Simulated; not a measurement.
A first try at a projected density of states of In₂Te₃, space group P3m1, using the program through its Python package.

`pdos.py`
```python
# -*- coding: utf-8 -*-
"""Projected density of states of In2Te3."""

import warnings

import dft as az
import numpy as np

KGRID = (6, 6, 2)
OCCUPATIONS = "fixed"
N_EMPTY = 16


def main():
    warnings.simplefilter("ignore", az.DeckWarning)

    structure = (
        az.Lattice.from_parameters(4.566799, 4.566799, 10.641325, alpha=90, beta=90, gamma=120)
        .space_group(156)
        .atom("In", [0.0, 0.0, 0.968715])
        .atom("In", [2 / 3, 1 / 3, 0.381187])
        .atom("Te", [0.0, 0.0, 0.248861])
        .atom("Te", [2 / 3, 1 / 3, 0.634624])
        .atom("Te", [1 / 3, 2 / 3, 0.849946])
    )

    base = (
        structure.calculation()
        .functional(az.Functional.LDA)
        .kpoints(*KGRID)
        .occupations(OCCUPATIONS)
        .scf(extra_bands=N_EMPTY)
        .density_of_states(projected=True, energy_step=0.05)
    )
    result = base.run(threads=1)
    summary = result.report

    dos = result.density_of_states()
    energy = np.asarray(dos.energies_ev) - dos.fermi_ev
    curves = {}
    for site in result.projected_density_of_states().sites:
        for shell in site.shells:
            weight = sum(np.sum(curve.g_bin_mean_per_ev, axis=0) for curve in shell.curves)
            name = f"{site.species} {shell.label}"
            curves[name] = curves.get(name, 0) + weight

    print("E-EF   " + " ".join(f"{name:>8s}" for name in curves))
    for e in np.arange(-6, 4 + 0.1, 1.0):
        print(f"{e:5.1f}  " + " ".join(f"{np.interp(e, energy, g):8.3f}" for g in curves.values()))


if __name__ == "__main__":
    main()
```

```console
$ python pdos.py
RunWarning: iter 1: σ=0 fill of 37 bands saw a band overlap (occupied 6.1738 eV > unoccupied 6.0165 eV) — on an unconverged iterate often a transient of an unconverged empty band; one that stands at the close is told there (band_overlap_at_count); if the run fails to converge, the spectrum is likely genuinely metallic at σ=0 — use a smearing of finite width or the tetrahedron method (which not every kind of run takes: see the entry of scf.occupations.method in the input reference), with at [...]
RunWarning: a fill by count may have filled part of one level: at k-index 0 the highest filled band, 6.202337 eV, and the lowest empty band, 6.202337 eV, stand 1.652e-12 eV apart, within the solve's uncertainty, 3.162e-4 eV. If they are one level, whatever splits it, however little, can move the result. A smearing (`scf.occupations.method` with a `width`) well over the split that the run's distortions make, where the deck can take one, can fill the level evenly. On an open shell (a free atom, a [...]
RunWarning: the bands overlap at the fill by count (37 filled at each k-point of a channel): the highest filled level, 6.202337 eV at k-index 0, stands 0.1592 eV over the lowest empty one, 6.043185 eV at k-index 7, so that a fill of the lowest levels lies lower and no gap is reported. A metal, or a carrier in a host's bands, wants a smearing of finite width or the tetrahedron method (`scf.occupations.method`). A defect's level that its images broaden is meant whole, and this fill is then the right one; a shifted mesh or single k-points narrow the overlap
E-EF      In 5S    In 5P    In 4D    Te 5S    Te 5P    Te 4D
 -6.0     1.906    0.099    0.005    0.144    1.579    0.001
 -5.0     0.348    0.018    0.002    0.083    0.303    0.000
 -4.0     0.021    0.044    0.000    0.009    0.111    0.000
 -3.0     0.090    0.874    0.014    0.046    3.146    0.001
 -2.0     0.169    0.789    0.014    0.139    3.118    0.001
 -1.0     0.194    0.535    0.005    0.151    2.838    0.001
  0.0     0.046    0.121    0.002    0.009    1.323    0.000
  1.0     0.553    0.504    0.002    0.109    1.194    0.001
  2.0     0.111    1.806    0.003    0.213    0.767    0.002
  3.0     0.044    1.601    0.002    0.078    0.501    0.001
  4.0     0.133    2.251    0.003    0.139    1.138    0.001
```
(Warnings from the package without file and line, shortened.)

The script ran to its end, but the result can't be trusted. Why?

The fault: fixed occupations, though the bands overlap at this level of theory. The change:

```diff
--- before
+++ after
@@ -9,3 +9,4 @@
 KGRID = (6, 6, 2)
-OCCUPATIONS = "fixed"
+OCCUPATIONS = "fermi_dirac"
+SIGMA = 0.1
 N_EMPTY = 16
@@ -30,3 +31,3 @@
         .kpoints(*KGRID)
-        .occupations(OCCUPATIONS)
+        .occupations(OCCUPATIONS, width=SIGMA)
         .scf(extra_bands=N_EMPTY)
```

With that change:

```console
$ python pdos.py
E-EF      In 5S    In 5P    In 4D    Te 5S    Te 5P    Te 4D
 -6.0     3.173    0.173    0.007    0.151    2.627    0.002
 -5.0     0.364    0.020    0.002    0.084    0.320    0.000
 -4.0     0.028    0.012    0.000    0.012    0.041    0.000
 -3.0     0.108    0.940    0.015    0.055    3.296    0.001
 -2.0     0.179    0.912    0.016    0.146    3.589    0.001
 -1.0     0.184    0.525    0.005    0.147    2.831    0.001
  0.0     0.044    0.069    0.001    0.010    0.638    0.000
  1.0     0.413    0.395    0.002    0.091    0.866    0.001
  2.0     0.095    1.401    0.003    0.177    0.629    0.001
  3.0     0.090    2.424    0.004    0.144    0.859    0.002
  4.0     0.135    2.397    0.003    0.141    1.173    0.001
```

The mesh is modest for a metal, so energies can be off by several to tens of meV an atom and pressures by half a GPa or more; differences at equal mesh fare better. The structure comes from a database of computed cells and needn't be a stable or known phase. Curves are summed over the cell's atoms. Only shells that the potentials hold have channels, so projections don't add up to the total, least of all where a shell is missing (p of most metals); heights and places of peaks move with the mesh. The computed bands are complete only to about 7.7 eV above the Fermi level; beyond that the density of states is undercounted. The whole script took 11 s on 1 thread of Arm Neoverse V2, with other jobs on the host, peak memory 0.47 GiB.
